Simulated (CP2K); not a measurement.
Crystal: Mo2C.

```
CELL_PARAMETERS angstrom
3.05605 0.00000 0.00000
-1.52802 2.64662 0.00000
0.00000 0.00000 4.63896
ATOMIC_POSITIONS crystal
Mo 0.66667 0.33333 0.75023
Mo 0.33333 0.66667 0.24977
C 0.00000 0.00000 0.50000
```

The cell comes from a database or a generator and needn't be the stable form of this composition.

Base run:

```yaml
Program: CP2K 2026.2
Functional: r2SCAN
Potentials_or_basis: POTENTIAL_UZH Mo GTH-SCAN-q14, C GTH-SCAN-q4; TZVP-MOLOPT-SCAN-GTH basis
Density_cutoff: 9184 eV
k_mesh: 10 × 10 × 6
Occupations: fermi-dirac, width 0.0259 eV
Spin: no spin polarisation
```

Its results: band gap on the k mesh none (metal or under the smearing width); pressure 2.7 GPa; largest force 0.187 eV/Å.

The run is repeated on the same cell with these changes: functional from r2SCAN to TASK; occupations from fermi-dirac, width 0.0259 eV to fermi-dirac, width 0.01 eV. What comes out?

Band gap on the k mesh none (metal or under the smearing width); pressure 5.1 GPa; largest force 0.188 eV/Å.

Caveats: the basis of atomic orbitals isn't converged, which shifts pressures, moduli and gaps; the potentials were made for another functional, which shifts forces and pressure (some runs).

Wall-clock times with 3 atoms in the input: r2SCAN band structure, 4.2 min; TASK band structure, 4.7 min. They ran on one thread of Arm Neoverse V2. Launch command: `OMP_NUM_THREADS=1 cp2k.psmp -i mo2c_bands.inp -o mo2c_bands.out`. Each time covers all that its run computed. The hosts were shared with other jobs.
